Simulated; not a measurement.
# CaSi (Cmcm): further runs

Runs on CaSi. Level: PBEsol. Tasks: single point.

Program: an electronic-structure code. These are calculated values, not measurements. Logs are shortened: lines on timing, memory, paths and dates and some standing lists are left out, and cuts for length are marked.

## Step 1: The structure

Symmetry: Cmcm, No. 63, orthorhombic system. Conventional cell: a = 4.590 Å, b = 10.795 Å, c = 3.910 Å, α = 90.00°, β = 90.00°, γ = 90.00°. Ca (site symmetry m2m) is surrounded by 7 Si at 3.11 to 3.23 Å. Around Si (site symmetry m2m) lie 2 Si at 2.47 Å.

## Step 2: Single point, PBEsol, 22.76 Å³/atom (volume scaled by 0.94)

The input, input.yaml:

```yaml
crystal:
  lattice:
    - [2.2481501195, -5.2873160218, 0.0]
    - [2.2481501195, 5.2873160218, 0.0]
    - [0.0, 0.0, 3.8301816851]
  atoms:
    - { symbol: Ca, position: [0.36, 0.64, 0.25] }
    - { symbol: Ca, position: [0.64, 0.36, 0.75] }
    - { symbol: Si, position: [0.07, 0.93, 0.25] }
    - { symbol: Si, position: [0.93, 0.07, 0.75] }
kpoints:
  mp_grid: { grid: [6, 6, 7] }
scf:
  occupations: { method: fermi_dirac, width: 0.05 }
hamiltonian:
  xc: pbesol
  pseudopotentials: { kind: all_electron, lapw: { basis_error: 0.001 } }
output:
  forces: true
  stress: true
  eigenvalues: true
```

Potentials or basis: all-electron LAPW, scalar-relativistic.

Started as:

```bash
$ dft run input.yaml --threads 2 --pin off --max-ram 8192MiB --backend cpu --events-out ev --progress --plain --runs-dir out
```

What it wrote:

```text
Warning: RAYON_NUM_THREADS=2 ignored (pool sized by the plan → 2); use --threads N
LAPW: plane waves up to 7.256 Å⁻¹, error target 1.0e-3 eV per atom; small_component_spin mean_spin; Si in spheres of 1.210 Å, 12 of its electrons in bands, Dirac shells []; Ca in spheres of 1.372 Å, 16 of its electrons in bands, Dirac shells [] (how accurate: hamiltonian.pseudopotentials.lapw.basis_error, Limitations)
Engine: dft, aarch64-unknown-linux-gnu
Pseudopotentials: kind: all_electron
Pseudopotential: Ca, LAPW, valence charge 16, lapw/all_electron/scalar/gaussian/Ca, Koelling and Harmon's equation, gaussian nucleus
Pseudopotential: Si, LAPW, valence charge 12, lapw/all_electron/scalar/gaussian/Si, Koelling and Harmon's equation, gaussian nucleus
Functional definition: PBEsol
  exchange = pbesol_x
  correlation = pbesol_c
Crystal: 4 atoms, lattice volume = 91.056 Å³
Basis set: ecut = 200.58462576311177 eV, 581 PW (Γ), FFT grids on a1+a2, a2, a3, exchange–correlation at level 2
Bands: 34, of which v1, the nominal top of the filled ones, is band 28 counted from 1 (27 counted from 0)
Symmetry: 8 space group operations
Space group: Cmcm (ITA 63), of the structure as read, at distance tolerance 4.5e-5 Å
k-points: 52 of 252
Non-local potential: Ca, projectors of the file, none
Non-local potential: Si, projectors of the file, none
Initial density: superposition of atomic densities (chi_scale 0.1, normalization cell, long waves kept (reshape's long-wave potential 0.02 eV rms))
Initial wavefunctions: plane waves of lowest kinetic energy (no species holds an atomic orbital)
Functional: x = pbesol(κ = 0.804, μ = 0.12345679012345678), c = pbesol(β = 0.046)
iter 1 solved again at ethr=1.97e-3 eV; its pass at ethr=1.00e-1 eV (dr2=1.10e0 eV) is discarded
SCF iter   1: F=—  HF=-52741.240475 eV  |F-HF|=—  |Δ(HF+E_count)|=         —  Δρ=2.09e-2  dr2=1.10e0  ethr=1.97e-3  ⟨swp⟩=2.0  Hψ=11477  notcnv=0
preconditioner: auto → Kerker (q_TF=auto, 2.516 Å⁻¹)  [metal: Δε(μ)=0.053 eV  Ē_g=6.567 eV  σ=0.050 eV  W_gap=0.25  n_scr=26 (ndim 8)  ℏωp=13.5 eV  f_vac=0.000  D(μ)=1.21/eV (n_scr^D=6)]
SCF iter   2: F=—  HF=-52741.139266 eV  |F-HF|=—  |Δ(HF+E_count)|=   1.01e-1  Δρ=1.54e-2  dr2=6.82e-1  ethr=1.97e-3  ⟨swp⟩=2.0  Hψ=5356  notcnv=0
iter 3 solved again at ethr=2.69e-5 eV; its pass at ethr=1.22e-3 eV (dr2=1.51e-2 eV) is discarded
SCF iter   3: F=—  HF=-52740.990937 eV  |F-HF|=—  |Δ(HF+E_count)|=   1.48e-1  Δρ=2.58e-3  dr2=1.50e-2  ethr=2.69e-5  ⟨swp⟩=2.0  Hψ=9384  notcnv=0
SCF iter   4: F=—  HF=-52740.987368 eV  |F-HF|=—  |Δ(HF+E_count)|=         —  Δρ=1.45e-3  dr2=4.83e-3  ethr=2.68e-5  ⟨swp⟩=2.7  Hψ=5487  notcnv=0
the basis was enlarged: its passes take 155.2 KiB over the memory plan, 2 of 2 planned eigensolver slots
SCF iter   5: F=—  HF=-52740.986786 eV  |F-HF|=—  |Δ(HF+E_count)|=   5.82e-4  Δρ=5.25e-4  dr2=6.86e-4  ethr=8.62e-6  ⟨swp⟩=2.8  Hψ=5426  notcnv=0
SCF iter   6: F=—  HF=-52740.986705 eV  |F-HF|=—  |Δ(HF+E_count)|=   8.11e-5  Δρ=2.08e-4  dr2=1.02e-4  ethr=1.23e-6  ⟨swp⟩=2.9  Hψ=5431  notcnv=0
SCF iter   7: F=—  HF=-52740.986685 eV  |F-HF|=—  |Δ(HF+E_count)|=   2.02e-5  Δρ=4.52e-5  dr2=3.84e-6  ethr=1.83e-7  ⟨swp⟩=3.0  Hψ=5518  notcnv=0
SCF iter   8: F=—  HF=-52740.986679 eV  |F-HF|=—  |Δ(HF+E_count)|=   5.24e-6  Δρ=1.48e-5  dr2=4.74e-7  ethr=6.86e-9  ⟨swp⟩=2.8  Hψ=5442  notcnv=0
SCF iter   9: F=-52740.986679 eV  HF=-52740.986679 eV  |F-HF|=8.92e-9  |Δ(HF+E_count)|=   1.91e-7  Δρ=4.83e-6  dr2=2.92e-8  ethr=8.46e-10  ⟨swp⟩=3.0  Hψ=5571  notcnv=0
SCF 1 converged in 9 iterations: F = -52740.986679 eV  dr2 = 2.92e-8
SCF converged after 9 iterations
Free energy (F): -52740.986679 eV
Harris-Foulkes:  -52740.986679 eV  (|F-HF|=8.92e-9)
Internal energy: -52740.973109 eV  (E = F + TS)
E sigma→0 (E₀):  -52740.979894 eV
Entropy (-TS):   -0.013570 eV (-3.393 meV/atom)
Fermi energy:    8.724639 eV
--- Per-component energies (eV) ---
  E_band       = -5526.642292
  E_kinetic    = 53064.740014
  E_xc         = -3029.919442
  E_electrostatic = -102775.793681  (all electrons and nuclei)
  E_smearing   = -0.013570  (= −TS)
  E_closure    = 0.000000  (closes the sum)
  E_atoms      = -52722.911048  (free atoms, spherical and without spin; not in F)
  Σ components = -52740.986679   (vs F -52740.986679, Δ=0.00e0)
  Basis errors (estimates in eV, not in F): energy 4.6e-4 per atom: plane waves 4.2e-4 (2.4e-4 summed), levels above the bands 7.1e-31, relativity 5.4e-9, radial functions 4.0e-5, core shells 2.6e-7; eigenvalues (radial functions only) 3.3e-6; not estimated: angular momenta, meshes, grids; target (lapw.basis_error) 1.0e-3; muffin-tin radii Si 1.210 Å, Ca 1.372 Å
--- Forces (eV/Å), atoms counted from 1 ---
  atom   1  Ca     0.00000000    -0.05680957    -0.00000000
  atom   2  Ca    -0.00000000     0.05680957     0.00000000
  atom   3  Si     0.00000000     0.06154935     0.00000000
  atom   4  Si    -0.00000000    -0.06154935    -0.00000000
  max |Σ_I F_I| component: 0.00e0 eV/Å
--- Stress (GPa, compression-positive) ---
        0.091897      -0.000000      -0.000000
       -0.000000       0.572115       0.000000
       -0.000000       0.000000       1.184928
  P = ⅓ Tr σ = 0.6163 GPa (6.163 kbar)
--- Band table (eV; the first three rows and the last of 52) ---
  k-point 0: bands = ["-319.0775", "-319.0775", "-319.0751", "-319.0751", "-319.0691", "-319.0691", "-124.6815", "-124.6789", "-80.9837", "-80.9708", "-80.9594", "-80.9525", "-80.9316", "-80.9298", "-31.9399", "-31.9029", "-13.2069", "-13.0955", "-13.0554", "-13.0283", "-12.9730", "-12.9325", "-1.5614", "3.4354", "6.0894", "6.4190", "7.0653", "8.4418", "9.5631", "9.6942", "11.6078", "12.0263", "12.1566", "12.2740"]
  k-point 1: bands = ["-319.0775", "-319.0775", "-319.0751", "-319.0751", "-319.0691", "-319.0691", "-124.6814", "-124.6790", "-80.9832", "-80.9719", "-80.9586", "-80.9526", "-80.9315", "-80.9299", "-31.9367", "-31.9035", "-13.1936", "-13.0909", "-13.0547", "-13.0453", "-12.9821", "-12.9589", "-1.3581", "3.4296", "5.8541", "6.2538", "6.4990", "9.2247", "9.5084", "9.5353", "11.2081", "11.2724", "12.1711", "12.4815"]
  k-point 2: bands = ["-319.0775", "-319.0775", "-319.0751", "-319.0751", "-319.0691", "-319.0691", "-124.6810", "-124.6794", "-80.9819", "-80.9744", "-80.9569", "-80.9531", "-80.9312", "-80.9301", "-31.9287", "-31.9056", "-13.1575", "-13.0807", "-13.0793", "-13.0543", "-13.0198", "-13.0089", "-0.7598", "2.8100", "5.1747", "6.6464", "6.7357", "8.4106", "8.8175", "9.7888", "10.8558", "11.2132", "12.0760", "12.8689"]
  k-point 51: bands = ["-319.0775", "-319.0775", "-319.0751", "-319.0751", "-319.0691", "-319.0691", "-124.6805", "-124.6799", "-80.9799", "-80.9773", "-80.9552", "-80.9539", "-80.9309", "-80.9305", "-31.9150", "-31.9145", "-13.1953", "-13.1850", "-13.0742", "-13.0506", "-12.9830", "-12.9751", "0.4023", "1.6299", "4.7241", "5.8473", "7.3378", "7.9689", "9.5044", "10.1554", "10.9025", "11.0865", "11.5247", "11.6141"]
```

Run time: 10 s. Hardware: 2 threads of Arm Neoverse V2, shared host; peak memory 0.38 GiB.

Results:

| Property | Result |
| --- | --- |
| Free energy | -52740.9867 eV |
| Pressure | 0.6 GPa |
| Largest force | 0.062 eV/Å |
| Band gap on the k mesh | none (metal or under the smearing width) |

## Step 3: Single point, PBEsol, 23.25 Å³/atom (volume scaled by 0.96)

Changes to input.yaml since step 2:

```diff
@@ -2,5 +2,5 @@
   lattice:
-    - [2.2481501195, -5.2873160218, 0.0]
-    - [2.2481501195, 5.2873160218, 0.0]
-    - [0.0, 0.0, 3.8301816851]
+    - [2.2639826842, -5.3245518685, 0.0]
+    - [2.2639826842, 5.3245518685, 0.0]
+    - [0.0, 0.0, 3.8571556843]
   atoms:
```

Potentials or basis: all-electron LAPW, scalar-relativistic.

Started as:

```bash
$ dft run input.yaml --threads 2 --pin off --max-ram 8192MiB --backend cpu --events-out ev --progress --plain --runs-dir out
```

It took 11 s on 2 threads of Arm Neoverse V2, shared host; peak memory 0.38 GiB.

It converged, with:

| Item | Value |
| --- | --- |
| Free energy | -52740.9864 eV |
| Pressure | -0.6 GPa |
| Largest force | 0.112 eV/Å |
| Band gap on the k mesh | none (metal or under the smearing width) |

## Step 4: Single point, PBEsol, 23.73 Å³/atom (volume scaled by 0.98)

Changes to input.yaml since step 3:

```diff
@@ -2,5 +2,5 @@
   lattice:
-    - [2.2639826842, -5.3245518685, 0.0]
-    - [2.2639826842, 5.3245518685, 0.0]
-    - [0.0, 0.0, 3.8571556843]
+    - [2.2795968513, -5.3612740763, 0.0]
+    - [2.2795968513, 5.3612740763, 0.0]
+    - [0.0, 0.0, 3.8837575986]
   atoms:
```

Started as:

```bash
$ dft run input.yaml --threads 2 --pin off --max-ram 8192MiB --backend cpu --events-out ev --progress --plain --runs-dir out
```

Run time: 11 s. Hardware: 2 threads of Arm Neoverse V2, shared host; peak memory 0.38 GiB.

It converged, with:

```
Free energy            : -52740.9718 eV
Pressure               : -1.8 GPa
Largest force          : 0.158 eV/Å
Band gap on the k mesh : none (metal or under the smearing width)
```

## Step 5: Single point, PBEsol, 24.22 Å³/atom

Changes to input.yaml since step 4:

```diff
@@ -2,5 +2,5 @@
   lattice:
-    - [2.2795968513, -5.3612740763, 0.0]
-    - [2.2795968513, 5.3612740763, 0.0]
-    - [0.0, 0.0, 3.8837575986]
+    - [2.295, -5.3975, 0.0]
+    - [2.295, 5.3975, 0.0]
+    - [0.0, 0.0, 3.91]
   atoms:
```

Started as:

```bash
$ dft run input.yaml --threads 2 --pin off --max-ram 8192MiB --backend cpu --events-out ev --progress --plain --runs-dir out
```

It took 10 s on 2 threads of Arm Neoverse V2, shared host; peak memory 0.38 GiB.

The run converged. Its results:

| Item | Value |
| --- | --- |
| Free energy | -52740.9443 eV |
| Pressure | -2.8 GPa |
| Largest force | 0.200 eV/Å |
| Band gap on the k mesh | none (metal or under the smearing width) |

## Step 6: Single point, PBEsol, 24.70 Å³/atom (volume scaled by 1.02)

Changes to input.yaml since step 5:

```diff
@@ -2,5 +2,5 @@
   lattice:
-    - [2.295, -5.3975, 0.0]
-    - [2.295, 5.3975, 0.0]
-    - [0.0, 0.0, 3.91]
+    - [2.3101991184, -5.4332460749, 0.0]
+    - [2.3101991184, 5.4332460749, 0.0]
+    - [0.0, 0.0, 3.9358947944]
   atoms:
```

Potentials or basis: all-electron LAPW, scalar-relativistic.

Started as:

```bash
$ dft run input.yaml --threads 2 --pin off --max-ram 8192MiB --backend cpu --events-out ev --progress --plain --runs-dir out
```

It took 8.4 s on 2 threads of Arm Neoverse V2, shared host; peak memory 0.37 GiB.

Results (log left out):

* Free energy: -52740.9053 eV
* Pressure: -3.7 GPa
* Largest force: 0.239 eV/Å
* Band gap on the k mesh: none (metal or under the smearing width)

## Step 7: Single point, PBEsol, 25.19 Å³/atom (volume scaled by 1.04)

Changes to input.yaml since step 6:

```diff
@@ -2,5 +2,5 @@
   lattice:
-    - [2.3101991184, -5.4332460749, 0.0]
-    - [2.3101991184, 5.4332460749, 0.0]
-    - [0.0, 0.0, 3.9358947944]
+    - [2.3252008318, -5.4685278821, 0.0]
+    - [2.3252008318, 5.4685278821, 0.0]
+    - [0.0, 0.0, 3.9614532689]
   atoms:
```

Started as:

```bash
$ dft run input.yaml --threads 2 --pin off --max-ram 8192MiB --backend cpu --events-out ev --progress --plain --runs-dir out
```

Run time: 8.4 s. Hardware: 2 threads of Arm Neoverse V2, shared host; peak memory 0.37 GiB.

The run converged. Its results:

| Item | Value |
| --- | --- |
| Free energy | -52740.8561 eV |
| Pressure | -4.5 GPa |
| Largest force | 0.274 eV/Å |
| Band gap on the k mesh | none (metal or under the smearing width) |

## Step 8: Single point, PBEsol, 25.67 Å³/atom (volume scaled by 1.06)

Changes to input.yaml since step 7:

```diff
@@ -2,5 +2,5 @@
   lattice:
-    - [2.3252008318, -5.4685278821, 0.0]
-    - [2.3252008318, 5.4685278821, 0.0]
-    - [0.0, 0.0, 3.9614532689]
+    - [2.3400114275, -5.503360209, 0.0]
+    - [2.3400114275, 5.503360209, 0.0]
+    - [0.0, 0.0, 3.9866861357]
   atoms:
```

Started as:

```bash
$ dft run input.yaml --threads 2 --pin off --max-ram 8192MiB --backend cpu --events-out ev --progress --plain --runs-dir out
```

Wall time 8.7 s (2 threads of Arm Neoverse V2, shared host); peak memory 0.36 GiB.

The run converged. Its results:

```yaml
Free_energy: -52740.7976 eV
Pressure: -5.2 GPa
Largest_force: 0.307 eV/Å
Band_gap_on_the_k_mesh: none (metal or under the smearing width)
```
